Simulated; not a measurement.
**ZrH and TiH in the cooperite type**

These are results of an electronic-structure code, DFT PBE, scalar-relativistic, plane waves, PAW, not measurements. All cells share a 420 eV cutoff and Γ-centred k meshes spaced about 0.3 Å⁻¹ or finer (0.25 for metals, 2π included). No spin polarisation.

Formation energies are uncorrected and refer to the elements' standard structures at the same level (H₂ as a molecule).

ZrH in the cooperite type (P4_2/mmc (No. 131); COD) has a = 3.229 Å, c = 5.025 Å, 13.10 Å³/atom, shortest distance 2.05 Å (Zr–H), formation energy -0.43 eV/atom, no gap on its mesh:

Space group P4_2/mmc (No. 131). a = 3.229 Å, b = 3.229 Å, c = 5.025 Å, α = 90.00°, β = 90.00°, γ = 90.00°
```csv
atom,site,symmetry,x,y,z
Zr,2c,mmm.,0.0000,0.5000,0.0000
H,2e,-4m2,0.0000,0.0000,0.7500
```

Task: Predict cell, gap and energy of TiH in the same type.

Result: TiH (Materials Project) has a = 2.949 Å, c = 4.597 Å, 10.00 Å³/atom, shortest distance 1.87 Å (Ti–H), formation energy -0.37 eV/atom, no gap on its mesh. The volume per atom changes by -23.7 % and the formation energy by +0.06 eV/atom (from unrounded values). The covalent radius goes from 1.75 Å (Zr) to 1.60 Å (Ti), a change of -0.15 Å, and the shortest distance changes by -0.18 Å; the electronegativity goes from 1.33 to 1.54.

```cif
data_structure
_symmetry_space_group_name_H-M 'P 1'
_symmetry_Int_Tables_number 1
_cell_length_a 2.9494
_cell_length_b 2.9494
_cell_length_c 4.5967
_cell_angle_alpha 90.000
_cell_angle_beta 90.000
_cell_angle_gamma 90.000
_cell_volume 39.99
loop_
_atom_site_label
_atom_site_type_symbol
_atom_site_fract_x
_atom_site_fract_y
_atom_site_fract_z
_atom_site_occupancy
Ti1 Ti 0.50000 0.00000 0.50000 1
Ti2 Ti 0.00000 0.50000 0.00000 1
H1 H 0.00000 0.00000 0.25000 1
H2 H 0.00000 0.00000 0.75000 1
```

With hydrogen, zero-point motion can shift formation energies by some tens of meV/atom. Whether either cell is stable depends on other phases, which aren't compared here.
